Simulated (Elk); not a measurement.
## Band structure of TiBr2

```
Ti Br
1.0
     3.88138    0.00000    0.00000
    -1.94069    3.36138    0.00000
     0.00000    0.00000    6.42353
Ti Br
1 2
Direct
  0.00000 0.00000 0.00000
  0.33333 0.66667 0.23488
  0.66667 0.33333 0.76512
```

Atom numbers follow the list: Ti1, Br2, Br3.

Structure from Materials Project entry mp-27785 (possibly hypothetical), not relaxed further.

Runs of this kind can end on a higher state of the open shell or of the magnetic order, so this needn't be the ground state of the method.

Computed with Elk 11.2.3 with local patches, DFT, PBE, all-electron APW+lo, Dirac cores, scalar-relativistic bands.

Sampling and basis: a Γ-centred 9×9×5 k mesh, Fermi–Dirac smearing of 0.0544 eV, R·Kmax = 8 on the mean sphere radius, lmax = 10, spin-polarised from start moments Ti1 up, ending with a cell moment of 2.00 μB; no run of a second program bears this one out, and levels, gaps and moments can depend on Elk's basis and start.

Points in fractions of the reciprocal vectors of this cell: Γ (0, 0, 0), M (0.5, 0, 0), K (0.333, 0.333, 0), A (0, 0, 0.5), L (0.5, 0, 0.5), H (0.333, 0.333, 0.5). The path joins them by straight lines in the order Γ–M–K–Γ–A–L–H–A–L; legs that retrace an earlier one aren't tabulated. Energies are in eV from the Fermi level.

Q: List the spin-down levels at K between -8 and 6 eV.

A: -5.92, -5.57 (×2), -4.78, -4.69 (×2), 1.32, 1.67 (×2), 2.12 (×2), 4.80.

Q: List the spin-down levels at Γ between -8 and 6 eV.

A: -6.40, -4.57 (×2), -3.53 (×2), -3.48, 1.12 (×2), 1.24, 2.02, 2.03 (×2), 3.42.

Q: List the spin-up levels at A between -8 and 6 eV.

A: -5.99, -4.70 (×2), -4.59, -3.62 (×2), -0.63 (×2), -0.27, 1.42 (×2), 2.99, 3.14.

Q: What is the band gap?

A: None at this level of theory (metallic, semimetallic, or a small gap that the functional closes).

The Elk run behind this (3 atoms in its input) took 6.1 min (wall time) on one thread (processor not recorded).
